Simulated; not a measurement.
Trial inputs on Sr

The reference input for the program (plane-wave DFT with PAW):

```yaml
crystal:
  lattice:
    - [7.0659524677, 0.0, 0.0]
    - [-3.5329762338, 6.1192943389, 0.0]
    - [0.0, 0.0, 3.816632605]
  atoms:
    - { symbol: Sr, position: [0.0, 0.66578329, 0.0] }
    - { symbol: Sr, position: [0.33421671, 0.33421671, 0.0] }
    - { symbol: Sr, position: [0.66578329, 0.0, 0.0] }
basis:
  ecutwfc: 420
kpoints:
  mp_grid: { grid: [3, 3, 4] }
hamiltonian:
  xc: pbe
scf:
  occupations: { method: gaussian, width: 0.1 }
output:
  forces: true
  stress: true
  eigenvalues: true
```

Command:

```bash
dft run input.yaml --threads 1 --pin off --max-ram 1331MiB --backend cpu --events-out ev --progress --plain --runs-dir out
```

The run converges in 6 SCF iterations on 9 irreducible k-points: pressure -0.13 GPa, largest force 0.015 eV/Å, no gap.

The inputs are trials, many of them unsound on purpose. Their numbers show the effect of the settings and aren't properties of the material. Each trial's input is given as a difference from the reference's; energies are extrapolated to zero smearing where there is one, and pressure is positive in compression. Charged cells sit in a uniform background, and their pressures hang on that convention.

Trial 1:

```diff
 crystal:
   atoms:
-    - { symbol: Sr, position: [0.0, 0.66578329, 0.0] }
-    - { symbol: Sr, position: [0.33421671, 0.33421671, 0.0] }
-    - { symbol: Sr, position: [0.66578329, 0.0, 0.0] }
+    - { symbol: Sr, position: [0.762, 1.30478329, 0.966] }
+    - { symbol: Sr, position: [1.09621671, 0.97321671, 0.966] }
+    - { symbol: Sr, position: [1.42778329, 0.639, 0.966] }
+total_charge: -40
 basis:
-  ecutwfc: 420
+  ecutwfc: "30 Ry"
 kpoints:
-  mp_grid: { grid: [3, 3, 4] }
+  mp_grid: { kspacing: 0.85 }
 scf:
-  occupations: { method: gaussian, width: 0.1 }
+  occupations: { method: cold, width: "0.01 Ry" }
+  mixing: { algorithm: broyden, beta: 0.081, ndim: 1, preconditioner: kerker }
+  initial_density: { chi_scale: 0, normalization: atom }
+  max_iter: 3
+  convergence: { accept_max_iter: true }
 output:
-  eigenvalues: true
+  eigenvalues: false
```

It warns that the cutoff lies under the recommended one, 420 eV for these potentials. The run stops unconverged after 3 SCF iterations (the limit was accepted, so it prints numbers of an unconverged density).

Next try, with these keys changed back:

```diff
 scf:
-  max_iter: 3
-  convergence: { accept_max_iter: true }
+  max_iter: 72
```

The run converges in 71 SCF iterations on 4 irreducible k-points: pressure -26.50 GPa (with the neutralising background of the charged cell), largest force 0.020 eV/Å. It warns that the cutoff lies under the recommended one, 420 eV for these potentials.

Trial 2:

```diff
 basis:
-  ecutwfc: 420
+  ecutwfc: "38 Ry"
 kpoints:
-  mp_grid: { grid: [3, 3, 4] }
+  mp_grid: { kspacing: 0.55 }
 hamiltonian:
+  dispersion: rvv10
 scf:
+  max_iter: 67
```

The program refuses the input:

```text
Error: inconsistent input (hamiltonian.dispersion, hamiltonian.xc): `dispersion: rvv10` has no transferable b for PBE exchange — Sabatini et al. (2013) fitted b=6.3 to rPW86, and the PBE refits of Peng & Perdew (2017) are task-dependent (b=6.6 S22 / b=10.0 layered). Use `xc: {exchange: rpw86 …
```

Next try, with these keys changed back:

```diff
 hamiltonian:
-  dispersion: rvv10
```

The run converges in 7 SCF iterations on 4 irreducible k-points: energy 12.2 meV per atom above the reference, pressure 0.02 GPa, largest force 0.015 eV/Å, no gap.

Trial 3:

```diff
 hamiltonian:
+  dispersion: d3bj
 scf:
-  occupations: { method: gaussian, width: 0.1 }
+  occupations: { method: methfessel_paxton, width: "0.02 Ry" }
```

The run converges in 6 SCF iterations on 9 irreducible k-points: pressure -0.67 GPa, largest force 0.015 eV/Å, no gap.

Trial 4:

```diff
 kpoints:
-  mp_grid: { grid: [3, 3, 4] }
+  mp_grid: { grid: [1, 4, 1] }
 scf:
+  mixing: { algorithm: anderson, beta: 0.094 }
+  max_iter: 71
```

The run converges in 11 SCF iterations on 3 irreducible k-points: energy 708 meV per atom below the reference, pressure 1.94 GPa, largest force 0.021 eV/Å, no gap. It warns that the mesh lowers the symmetry.

Trial 5:

```diff
+total_charge: 0.25
 scf:
+  max_iter: 60
```

The run converges in 7 SCF iterations on 9 irreducible k-points: pressure 0.64 GPa (with the neutralising background of the charged cell), largest force 0.014 eV/Å, no gap.

Trial 6 (volume scaled):

```diff
 crystal:
   lattice:
-    - [7.0659524677, 0.0, 0.0]
-    - [-3.5329762338, 6.1192943389, 0.0]
-    - [0.0, 0.0, 3.816632605]
+    - [7.9606657776, 0.0, 0.0]
+    - [-3.9803328888, 6.8941387945, 0.0]
+    - [0.0, 0.0, 4.2999067293]
 basis:
-  ecutwfc: 420
+  ecutwfc: "15 Ha"
 scf:
-  occupations: { method: gaussian, width: 0.1 }
+  occupations: { method: tetrahedron }
```

The run converges in 7 SCF iterations on 9 irreducible k-points: energy 138 meV per atom above the reference, pressure -1.59 GPa, largest force 0.004 eV/Å, no gap. It warns that the printed bands weren't solved further after the SCF; that the cutoff lies under the recommended one, 420 eV for these potentials; that forces and stress under tetrahedra may miss the energy's slope.

Trial 7:

```diff
 basis:
-  ecutwfc: 420
+  ecutwfc: 340
```

The run converges in 6 SCF iterations on 9 irreducible k-points: energy 0.52 meV per atom above the reference, pressure -0.13 GPa, largest force 0.015 eV/Å, no gap. It warns that the cutoff lies under the recommended one, 420 eV for these potentials.

Trial 8 (volume scaled):

```diff
 crystal:
   lattice:
-    - [7.0659524677, 0.0, 0.0]
-    - [-3.5329762338, 6.1192943389, 0.0]
-    - [0.0, 0.0, 3.816632605]
+    - [7.1589361896, 0.0, 0.0]
+    - [-3.5794680948, 6.1998206042, 0.0]
+    - [0.0, 0.0, 3.8668572147]
 kpoints:
-  mp_grid: { grid: [3, 3, 4] }
+  mp_grid: { kspacing: 1.1 }
+  band_path: { path: [[0, 0, 0], [0.5, 0, 0], [0.5, 0.5, 0.5]], npoints: 8 }
+magnetization:
+  spin_polarized: true
```

The run converges in 11 SCF iterations on 2 irreducible k-points: energy 402 meV per atom above the reference, pressure 0.76 GPa, largest force 0.028 eV/Å, no gap, cell moment 4.00 μB. It warns that no starting moments were given.

Run times: 10 of the runs behind this (inputs of 3 atoms; 1 unconverged or failed) lasted 3.2 to 21 s of wall time each (median 6 s), on one thread (processor not recorded). Of these: PBE single point (8 runs), 3.2 to 21 s each; PBE+D3(BJ) single point, 6.7 s. This isn't a like-for-like benchmark. The program was a development build.
